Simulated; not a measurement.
## Field gradients at the nuclei in BeH₄NF₃

The cell is a computed structure from the Materials Project (it need not be an observed phase), atoms as given.

```cif
data_BeH4NF3
_symmetry_space_group_name_H-M 'P2_12_12_1'
_symmetry_Int_Tables_number 19
_cell_length_a 4.3714
_cell_length_b 6.0178
_cell_length_c 13.9582
_cell_angle_alpha 90.000
_cell_angle_beta 90.000
_cell_angle_gamma 90.000
loop_
_atom_site_label
_atom_site_type_symbol
_atom_site_symmetry_multiplicity
_atom_site_Wyckoff_symbol
_atom_site_fract_x
_atom_site_fract_y
_atom_site_fract_z
Be Be 4 a 0.5915 0.5286 0.6184
H5 H 4 a 0.0051 0.0566 0.7164
H9 H 4 a 0.2105 0.9516 0.6246
H13 H 4 a 0.8203 0.9478 0.6230
H17 H 4 a 0.0075 0.1974 0.6121
N N 4 a 0.0125 0.0378 0.6433
F25 F 4 a 0.8673 0.4486 0.5669
F29 F 4 a 0.4323 0.3803 0.6853
F33 F 4 a 0.5133 0.7688 0.6084
```

One atom of each set is listed.

Computed with an electronic-structure code: DFT, r2SCAN, plane waves and PAW, scalar-relativistic, 500 eV cutoff, Γ-centred 6×4×2 k-points, Fermi–Dirac smearing 0.02 eV.

V_zz is the principal component of the electric field gradient with the largest magnitude, η = (V_xx − V_yy)/V_zz and C_Q = eQV_zz/h.

9Be: I = 3/2, Q = 52.88 mb; ²H: I = 1, Q = 2.858 mb; N-14: I = 1, Q = 20.44 mb. Quadrupole moments are those of Pyykkö's year-2017 table.

```tsv
site	atoms	first shell	V_zz (10²¹ V/m²)	η	C_Q (MHz)
Be	4	3 F at 1.47–1.49 Å	1.17	0.16	1.49
H5	4	1 N at 1.03 Å	3.26	0.02	0.225
H9	4	1 N at 1.04 Å; also 1 F at 1.74 Å	2.52	0.01	0.174
H13	4	1 N at 1.04 Å; also 1 F at 1.73 Å	2.56	0.00	0.177
H17	4	1 N at 1.05 Å; also 1 F at 1.75 Å	2.26	0.05	0.156
N	4	4 H at 1.03–1.05 Å	1.57	0.08	0.774
F25	4	1 Be at 1.48 Å; also 1 H at 1.75 Å	5.33	0.58	–
F29	4	1 Be at 1.47 Å; also 2 H at 2.39–2.58 Å	5.22	0.57	–
F33	4	1 Be at 1.49 Å; also 2 H at 1.73–1.74 Å	6.26	0.72	–
```

At H5, H9, H13 and H17 V_zz points along its bond to N (within 2°) in each case. At F25, F29 and F33 V_zz points along its bond to Be (within 8°) in each case. At Be V_zz stands upright on the plane through its three neighbours (within 1°).

F has no stable isotope with a ground-state quadrupole moment in the table, so no C_Q is given.

The largest force is 0.7 eV/Å, so the atoms aren't at the calculated equilibrium and relaxing them would move these values. The lattice is static: at room temperature ammonium may turn and average the couplings of its hydrogen.

The run took 3.8 min of wall time (3.8 min of CPU time) and 1.5 GiB at its peak, on 1 thread of Arm Neoverse V1 (aarch64; 8 cores open to the job, memory cap 2.5 GiB, no GPU), a shared host with a load of 0.4 a core.
